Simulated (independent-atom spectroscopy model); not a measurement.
**Ion backscattering of LaCuSn**

Material: LaCuSn, density 7.074 g/cm³ (from a DFT-relaxed cell). Simulated ion backscattering from a thin film (Rutherford cross sections with L'Ecuyer screening, mean atomic weights, no energy loss or resonances); ideal resolution, and atoms about as light as the ion give no peak.

Input settings:

```yaml
task: "rbs"
elements: ["La", "Cu", "Sn"]
counts: [1, 1, 1]
density: 7.074   # g/cm^3
ion: "H"
ion_energy: 0.3   # MeV
scattering_angle: 150   # deg
```

Conditions: 0.3 MeV ¹H ions, scattering angle 150°.

| energy (keV) | assignment | relative intensity | kinematic factor | cross section (b/sr) |
| --- | --- | --- | --- | --- |
| 282.8 | Cu | 26.4 | 0.9426 | 13.7 |
| 290.6 | Sn | 77.4 | 0.9688 | 40.1 |
| 292.0 | La | 100.0 | 0.9733 | 51.8 |

Question: How do the shares of the listed intensity compare with the atomic fractions?

Answer: La: 49.1 % of the intensity, 33.3 % of the atoms; Sn: 38.0 % of the intensity, 33.3 % of the atoms; Cu: 13.0 % of the intensity, 33.3 % of the atoms. The Rutherford cross section grows roughly as Z².
